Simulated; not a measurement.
Input and command of a calculation (plane waves; scalar-relativistic PAW potentials unless the input names others):

```yaml
crystal:
  lattice:
    - [0.0, -2.7234129139, -2.7234129139]
    - [0.0, 2.7234129139, -2.7234129139]
    - [5.4468258278, 0.0, 0.0]
  atoms:
    - { symbol: Si, position: [-0.0015175157, 0.5331497485, 0.7697198806] }
    - { symbol: Si, position: [0.4343772399, -0.0127191174, 0.2327329846] }
    - { symbol: Si, position: [0.0136961975, 0.451982995, 0.227139669] }
    - { symbol: Si, position: [0.5695219239, -0.0317213561, 0.7608278761] }
    - { symbol: Ni, position: [-0.0097774072, 0.012585094, 0.0012755899] }
    - { symbol: Ni, position: [0.4936995616, 0.546722636, 0.5083039998] }
basis:
  ecutwfc: 420
kpoints:
  mp_grid: { grid: [10, 10, 6] }
hamiltonian:
  xc: pbe
scf:
  max_iter: 60
output:
  forces: true
  eigenvalues: true
  stress: true
```

```bash
dft run input.yaml --threads 2 --pin off --max-ram 5120MiB --backend cpu --events-out ev --progress --plain --runs-dir out
```

Q: Will this input run?

A: The program refuses it, because of no occupation method (scf.occupations: {"method": "gaussian", "width": 0.15} → not typed). With the sound run's settings it is accepted.

Abridged log:
```
Error: YAML parse error: `scf.occupations.method` is required: fixed only where the cell keeps a band gap throughout the run, explicit beside scf.occupations.values (under evaluate: without them), else a smearing such as fermi_dirac (scf.occupations.width is optional; its entry in the input reference gives the default)
```